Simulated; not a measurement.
Sn: the effect of functional

The system is Sn.

```xyz
2
Lattice="-2.9401 2.9401 1.5993 2.9401 -2.9401 1.5993 2.9401 2.9401 -1.5993" Properties=species:S:1:pos:R:3 pbc="T T T"
Sn    0.0000    0.0000    0.0000
Sn    0.0000    2.9401    0.7997
```

Alike in all runs:

```yaml
Program: an electronic-structure code
Task: band structure
Potentials_or_basis: all-electron LAPW, scalar-relativistic
Cutoff: 208 eV (chosen from the basis error)
Basis_error_allowed: 0.001 eV/atom
k_mesh: 9 × 9 × 9
Occupations: fermi-dirac, width 0.05 eV
Spin: no spin polarisation
```

**Question.** One run gave: pressure -1.4 GPa. Which functional did it use?
A. LDA
B. PBEsol
C. PBE
D. r2SCAN

**Answer.** B.

| functional | pressure (GPa) |
| --- | --- |
| PBEsol | -1.4 |
| LDA | -2.8 |
| r2SCAN | -0.1 |
| PBE | 1.4 |

Run times: 4 timed runs behind this (inputs of 2 atoms) took 21 to 26 s of wall time each, on one thread of Arm Neoverse V1 or Arm Neoverse V2. The hosts were shared with other jobs. The program was a development build.
